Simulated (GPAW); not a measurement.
Write an ASE script for GPAW 26.7.0 that does the following.

- Task: relaxation of cell and atoms
- Functional: PBE
- Potentials or basis: GPAW PAW data sets (gpaw-data 1.2.1)
- Cutoff: 800 eV
- Basis: pw
- k mesh: 9 × 9 × 9
- Occupations: fermi-dirac, width 0.05 eV
- Spin: collinear spin, ferromagnetic start
- Starting moments: [2.0, 0.0] μB
- Target pressure: 20 GPa
- Maxiter: 150
- Optimizer: BFGS
- Fmax: 0.02 eV/Å
- Max steps: 60
- Target pressure: 20 GPa
- Convergence: density=1e-05 forces=0.0001

The structure of CoO lies in CoO.xyz:

```xyz
2
Lattice="-1.5080004400 1.5080004400 2.1072503600 1.5080004400 -1.5080004400 2.1072503600 1.5080004400 1.5080004400 -2.1072503600" Properties=species:S:1:pos:R:3 pbc="T T T"
Co     0.0000000000      0.0000000000      0.0000000000
O      0.0000000000      0.0000000000      2.1072503600
```

One way to write it, as run:

run.py

```python
from ase.filters import FrechetCellFilter
from ase.io import read, write
from ase.optimize import BFGS
from ase.units import GPa
from gpaw import GPAW, PW

atoms = read('CoO.xyz')
atoms.set_initial_magnetic_moments([2.0, 0.0])

calc = GPAW(mode=PW(800),
            xc='PBE',
            kpts={'size': (9, 9, 9), 'gamma': True},
            occupations={'name': 'fermi-dirac', 'width': 0.05},
            nbands=17,
            convergence={'density': 1e-05, 'forces': 0.0001},
            maxiter=150,
            txt='gpaw.txt')
atoms.calc = calc
opt = BFGS(FrechetCellFilter(atoms, scalar_pressure=20 * GPa), trajectory='relax.traj', logfile='-')
done = opt.run(fmax=0.02, steps=60)
calc.write('gs.gpw')
write('result.traj', atoms)
print('Converged:', done)
print('Cell:', atoms.cell.cellpar().round(4))
print('Volume:', round(atoms.get_volume(), 4))
print(atoms.get_scaled_positions().round(5))
```

Potentials or basis: GPAW PAW data sets (gpaw-data 1.2.1), pw.

Command:

```sh
$ OMP_NUM_THREADS=1 python run.py
```

It gave:

```json
{"Relaxed volume": "8.73 Å³/atom", "Relaxed cell": "a = 2.912 Å, b = 2.912 Å, c = 2.912 Å, α = 119.97°, β = 119.97°, γ = 90.05°", "Space group after relaxing (to 0.05 Å)": "Fm-3m (No. 225)", "Energy change on relaxing (the enthalpy is what falls)": "+49.9 meV/atom", "Ionic steps": "7", "Pressure after relaxing": "19.7 GPa", "Band gap on the k mesh": "none (metal or under the smearing width)", "Net moment": "2.65 μB per cell", "Site moments": "Co +2.32; O +0.20 μB"}
```

Caveat: each step starts from the last one's moments, so a moment once lost doesn't come back; the real-space grid changes only in steps as the cell moves; a cell with one magnetic atom can't hold antiferromagnetic order, which such compounds often take; semilocal functionals often make such compounds metallic where correlation or magnetic order opens a gap, which also shifts bond lengths.

It took 4.1 min on 1 thread of Arm Neoverse V2, with other jobs on the host, peak memory 0.33 GiB.
